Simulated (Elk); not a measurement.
# Al (Fm-3m) in Elk: further runs

The runs below take Al through band structure, equation of state, with PBEsol, LDA, PBE.

All numbers are computed with Elk 11.2.3 (patched build); they aren't measurements. Logs are shortened: lines on timing, memory, paths and dates and some standing lists are left out, and cuts for length are marked.

**The experiment to reproduce.**

From “The interpretation of polycrystalline coherent inelastic neutron scattering from aluminium”, 2013, pmc:3831299, for a bulk crystal of Al: bulk modulus 76.9 GPa.

The runs below are set against these values where they give the same quantity.

## Step 1: The structure

It takes space group Fm-3m (No. 225, cubic). The conventional cell has a = 4.050 Å, b = 4.050 Å, c = 4.050 Å, α = 90.00°, β = 90.00°, γ = 90.00°. Al (site symmetry m-3m) has 12 Al at 2.86 Å as nearest neighbours.

## Step 2: Band structure, PBEsol

elk.in reads:

```
tasks
  0
  21

xctype
  22

rgkmax
  8.0

gmaxvr
  14.0

lmaxapw
  9

lmaxo
  8

nrmtscf
  1.5

nempty
  8

epspot
  1e-06

epsengy
  1e-05

maxscl
  120

stype
  3

swidth
  0.001837466

tforce
  .true.

plot1d
  10 80
  0.0 0.0 0.0
  0.5 0.0 0.5
  0.5 0.25 0.75
  0.375 0.375 0.75
  0.0 0.0 0.0
  0.5 0.5 0.5
  0.625 0.25 0.625
  0.5 0.25 0.75
  0.5 0.5 0.5
  0.375 0.375 0.75

sppath
  './'

avec
  0.00000000000 3.82632690577 3.82632690577
  3.82632690577 0.00000000000 3.82632690577
  3.82632690577 3.82632690577 0.00000000000

atoms
  1
  'Al.in'
  1
  0.0000000000 0.0000000000 0.0000000000   0.000 0.000 0.000

ngridk
  11 11 11
```

Al.in reads:

```
 'Al'                                       : spsymb
 'aluminium'                                : spname
  -13.0000                                  : spzn
   49184.33496                              : spmass
  0.554700E-06    2.2000    55.3437    400    : rminsp, rmt, rmaxsp, nrmt
   6                                        : nstsp
   1   0   1   2.00000  T                   : nsp, lsp, ksp, occsp, spcore
   2   0   1   2.00000  T
   2   1   1   2.00000  F
   2   1   2   4.00000  F
   3   0   1   2.00000  F
   3   1   1   1.00000  F
   1                                        : apword
    0.1500   0  F                           : apwe0, apwdm, apwve
   0                                        : nlx
  4    : nlorb
   0   2                                    : lorbl, lorbord
    0.1500   0  F                           : lorbe0, lorbdm, lorbve
    0.1500   1  F
   1   2                                    : lorbl, lorbord
    0.1500   0  F                           : lorbe0, lorbdm, lorbve
    0.1500   1  F
   1   2                                    : lorbl, lorbord
    0.1500   0  F                           : lorbe0, lorbdm, lorbve
   -2.5562   0  T
   2   2
    0.3000   0  F
    0.3000   1  F
```

Potentials or basis: APW+lo.

The run is started by

```
$ OMP_NUM_THREADS=2 elk
```

INFO.OUT:

```text
┌─────────────────────────┐
│ Elk code version 11.2.3 │
└─────────────────────────┘

All units are atomic (Hartree, Bohr, etc.)

┌─────────────────────────────────────────────────┐
│ Ground-state run starting from atomic densities │
└─────────────────────────────────────────────────┘

Lattice vectors :
   0.000000000       3.826326906       3.826326906
   3.826326906       0.000000000       3.826326906
   3.826326906       3.826326906       0.000000000

Reciprocal lattice vectors :
 -0.8210465888      0.8210465888      0.8210465888
  0.8210465888     -0.8210465888      0.8210465888
  0.8210465888      0.8210465888     -0.8210465888

Unit cell volume      :    112.0408024
Brillouin zone volume :    2.213927498

Muffin-tin inner radius fraction :   0.1000000000E-01

Nuclei treated as point charges

Species : 1 (Al)
 parameters loaded from : Al.in
 name : aluminium
 nuclear charge    :   -13.00000000
 electronic charge :    13.00000000
 atomic mass :    49184.33496
 muffin-tin radius :    2.200000000
 number of radial points in muffin-tin :    597
 inner part over the whole radius :   0.9988253821E-02
 number on inner part of muffin-tin    :    421
 approximate nuclear radius :   0.5839653600E-04
 number of mesh points to nuclear radius :    194
 atomic positions (lattice), magnetic fields (Cartesian) :
  1 :   0.00000000  0.00000000  0.00000000    0.00000000  0.00000000  0.00000000

Total number of atoms per unit cell :    1
Total muffin-tin volume :    44.60223810
 ratio of muffin-tin to unit cell volume :   0.3980892419

Spin treatment :
 spin-unpolarised

Number of Bravais lattice symmetries :   48
Number of crystal symmetries         :   48
Crystal has inversion symmetry
Real symmetric eigensolver will be used

k-point grid :     11    11    11
k-point offset :    0.000000000       0.000000000       0.000000000
k-point set is reduced with full crystal symmetry group
Total number of k-points :       56

Muffin-tin radius times maximum |G+k| :    8.000000000
 using average radius
Maximum |G+k| for APW functions       :    3.636363636
Maximum (1/2)|G+k|²                   :    6.611570248
Maximum |G| for potential and density :    14.00000000
Constant for pseudocharge density :    8
 order of it for each species :   15
 order of it for pair densities of each species (exact exchange by exxq0 0: 17) :   13
Radial integration step length :    1

G-vector grid sizes :     25    25    25
Number of G-vectors :     5065

Maximum angular momentum used for
 APW functions            :    9
 outer part of muffin-tin :    8
 inner part of muffin-tin :    2

Total nuclear charge    :   -13.00000000
Total core charge       :    4.000000000
Total valence charge    :    9.000000000
Total excess charge     :    0.000000000
Total electronic charge :    13.00000000

Effective Wigner radius, rₛ :    1.271885696

Number of empty states         :      8
Total number of valence states :     13
Total number of core states    :      4

Third-order local-orbitals added for an l without core states : T
Total number of local-orbitals :     20

Exchange-correlation functional :     22     0     0
 PBEsol, Phys. Rev. Lett. 100, 136406 (2008)
 gradient requirement :    1
 generalised gradient approximation (GGA)

Smearing type :    3
[... 16 lines left out ...]

Energies :
 Fermi                       :     0.21048072189373
 sum of occupied eigenvalues :     -129.71097561383
 electron kinetic            :      242.52027381263
 core electron kinetic       :      180.41544544965
 Coulomb                     :     -466.83968590811
 Coulomb potential           :     -348.41162145888
 nuclear-nuclear             :     -50.625685551848
 electron-nuclear            :     -485.17837792788
 Madelung                    :     -292.63387517867
 xc potential                :     -23.819627967575
 exchange                    :     -17.543834891524
 correlation                 :    -0.58701225049337
 electron entropic           :    -0.14587131079155E-03
 total energy                :     -242.45040510881

[... 35 lines left out ...]
 exchange                    :     -17.543994632861
 correlation                 :    -0.58701320420961
 electron entropic           :    -0.14588681413529E-03
 total energy                :     -242.56698218140

Density of states at Fermi energy :    14.62855078
 (states/Hartree/unit cell)

Estimated indirect band gap :   0.1573061092E-02
 from k-point 33 to k-point 39
Estimated direct band gap   :   0.2487897398E-01
 at k-point 33

Charges :
 core                        :    4.000000000
 valence                     :    9.000000000
 interstitial                :    1.799202095
 muffin-tins (core leakage)
  species : 1 (Al)
   atom 1                    :    11.20079791     (  0.5024016608E-03)
 total in muffin-tins        :    11.20079791
 total calculated charge     :    12.99949663
 total charge                :    13.00000000
 error                       :   0.5033737939E-03

RMS change in Kohn-Sham potential (target) :   0.6122617330     (  0.1000000000E-05)
Absolute change in total energy (target)   :   0.1165770726     (  0.1000000000E-04)

[... 10 loops left out; their totals and residuals stand in TOTENERGY.OUT and RMSDVS.OUT ...]

┌──────────────────┐
│ Loop number : 13 │
└──────────────────┘

Energies :
 Fermi                       :     0.26713282169969
 sum of occupied eigenvalues :     -129.32695918992
 electron kinetic            :      242.73376349835
 core electron kinetic       :      180.41707145582
 Coulomb                     :     -466.93841955013
 Coulomb potential           :     -348.40446312807
 nuclear-nuclear             :     -50.625685551848
 electron-nuclear            :     -485.38216769332
 Madelung                    :     -292.73618798609
 xc potential                :     -23.656259560198
 exchange                    :     -17.554709626030
 correlation                 :    -0.58707166026070
 electron entropic           :    -0.14698191908476E-03
 total energy                :     -242.34658431999

Density of states at Fermi energy :    14.84428258
 (states/Hartree/unit cell)

Estimated indirect band gap :   0.1149936162E-02
 from k-point 33 to k-point 39
Estimated direct band gap   :   0.2385651969E-01
 at k-point 33

Charges :
 core                        :    4.000000000
 valence                     :    9.000000000
 interstitial                :    1.790104826
 muffin-tins (core leakage)
  species : 1 (Al)
   atom 1                    :    11.20989517     (  0.4784576613E-03)
 total in muffin-tins        :    11.20989517
 total calculated charge     :    12.99952041
 total charge                :    13.00000000
 error                       :   0.4795879829E-03

RMS change in Kohn-Sham potential (target) :   0.1806770675E-07 (  0.1000000000E-05)
Absolute change in total energy (target)   :   0.4181805338E-05 (  0.1000000000E-04)

Convergence targets achieved

┌──────────────────┐
│ Loop number : 14 │
└──────────────────┘

Energies :
 Fermi                       :     0.26713282206756
 sum of occupied eigenvalues :     -129.32695928596
 electron kinetic            :      242.73376353743
 core electron kinetic       :      180.41707145425
 Coulomb                     :     -466.93841951693
 Coulomb potential           :     -348.40446308881
 nuclear-nuclear             :     -50.625685551848
 electron-nuclear            :     -485.38216766623
 Madelung                    :     -292.73618797253
 xc potential                :     -23.656259734576
 exchange                    :     -17.554709625817
 correlation                 :    -0.58707166024763
 electron entropic           :    -0.14698191958042E-03
 total energy                :     -242.34658424749

Density of states at Fermi energy :    14.84428267
 (states/Hartree/unit cell)

Estimated indirect band gap :   0.1149935958E-02
 from k-point 33 to k-point 39
Estimated direct band gap   :   0.2385651926E-01
 at k-point 33

Charges :
 core                        :    4.000000000
 valence                     :    9.000000000
 interstitial                :    1.790104823
 muffin-tins (core leakage)
  species : 1 (Al)
   atom 1                    :    11.20989518     (  0.4784576546E-03)
 total in muffin-tins        :    11.20989518
 total calculated charge     :    12.99952041
 total charge                :    13.00000000
 error                       :   0.4795879763E-03

┌──────────────────────────────┐
│ Self-consistent loop stopped │
└──────────────────────────────┘

Warning : core states of species 1 leak from the muffin-tin :   0.4784576546E-03

Wrote STATE.OUT

Warning : forces can be off the total's slope at a low rgkmax or by a GGA

Forces :
 species :    1 (Al)
  atom :    1
   Hellmann-Feynman          :    -0.00000000   -0.00000000   -0.00000000
   IBS                       :     0.00000000    0.00000000    0.00000000
   total force               :     0.00000000    0.00000000    0.00000000
   total magnitude           :     0.00000000
```

Wall time 3.6 s (2 threads of Arm Neoverse V2, shared host); peak memory 0.09 GiB.

Results:

```
Free energy                          : -6594.5865 eV
Band gap along the path              : none (metal or under the smearing width)
Density of states at the Fermi level : 0.55 states/eV per cell
```

Levels at the corners of the path, in eV from the Fermi level:
| point | band 4 | band 5 | band 6 | band 7 | band 8 |
| --- | --- | --- | --- | --- | --- |
| Γ | -11.10 | 12.56 | 12.56 | 12.56 | 14.01 |
| X | -2.91 | -1.62 | 5.25 | 5.55 | 5.55 |
| W | -0.85 | -0.85 | 0.16 | 1.06 | 15.81 |
| K | -1.88 | -1.36 | -0.42 | 6.52 | 8.17 |
| Γ | -11.10 | 12.56 | 12.56 | 12.56 | 14.01 |
| L | -4.58 | -4.38 | 11.33 | 11.33 | 11.41 |
| U | -1.88 | -1.36 | -0.42 | 6.52 | 8.17 |
| W | -0.85 | -0.85 | 0.16 | 1.06 | 15.81 |
| L | -4.58 | -4.38 | 11.33 | 11.33 | 11.41 |
| K | -1.88 | -1.36 | -0.42 | 6.52 | 8.17 |

Caveat: some core charge leaks from the spheres.

## Step 3: Band structure, LDA

Changes to elk.in since step 2:

```diff
@@ -5,3 +5,3 @@
 xctype
-  22
+  3
```

Al.in is that of step 2.

Potentials or basis: APW+lo.

The run is started by

```
$ OMP_NUM_THREADS=2 elk
```

It took 3.7 s on 2 threads of Arm Neoverse V2, shared host; peak memory 0.09 GiB.

The run converged. Its results:

```
Free energy                          : -6582.9687 eV
Band gap along the path              : none (metal or under the smearing width)
Density of states at the Fermi level : 0.55 states/eV per cell
```

Levels at the corners of the path, in eV from the Fermi level:
```tsv
point	band 4	band 5	band 6	band 7	band 8
Γ	-11.07	12.52	12.52	12.52	13.81
X	-2.89	-1.63	5.29	5.50	5.50
W	-0.83	-0.83	0.21	0.94	15.74
K	-1.86	-1.34	-0.47	6.46	8.13
Γ	-11.07	12.52	12.52	12.52	13.81
L	-4.54	-4.41	11.17	11.17	11.40
U	-1.86	-1.34	-0.47	6.46	8.13
W	-0.83	-0.83	0.21	0.94	15.74
L	-4.54	-4.41	11.17	11.17	11.40
K	-1.86	-1.34	-0.47	6.46	8.13
```

Caveat: some core charge leaks from the spheres.

(Continued in part 2 of 2.)
